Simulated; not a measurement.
LiHg, DFT, r2SCAN, all-electron LAPW, scalar-relativistic, run on 1 thread of Intel(R) Xeon(R) 6975P-C (Granite Rapids) on a shared host.

Structure from Materials Project entry mp-2012 (possibly hypothetical), not relaxed further. The listed cell was then made from it by scaling, straining or moving an atom.

Command: `dft run input.yaml --threads 1 --pin off --max-ram 2048MiB --backend cpu --events-out ev --progress --plain --runs-dir out`

```yaml
crystal:
  lattice:
    - [3.2679828331, 0.0, 0.0]
    - [0.0, 3.2679828331, 0.0]
    - [0.0, 0.0, 3.2679828331]
  atoms:
    - { symbol: Li, position: [0.5, 0.5, 0.5] }
    - { symbol: Hg, position: [0.0, 0.0, 0.0] }
kpoints:
  mp_grid: { grid: [10, 10, 10] }
scf:
  occupations: { method: fermi_dirac, width: 0.05 }
hamiltonian:
  xc: r2scan
  pseudopotentials: { kind: all_electron, lapw: { basis_error: 0.00025 } }
output:
  forces: true
  stress: true
  eigenvalues: true
```

Q: How large is the problem that the program sets up?

A: 56 irreducible k-points, 251 plane waves at Γ, 23 bands.

Q: About how long does it take, and how much memory does it use?

A: 8.2 s of wall time for 8 SCF iterations, with a peak of 0.44 GiB. Times on shared machines scatter by tens of per cent.

Q: And the same cell and mesh by frozen-core PAW, asked for forces, stress, eigenvalues, efg, on the same hardware?

A: 3.4 s, peak memory 0.48 GiB.
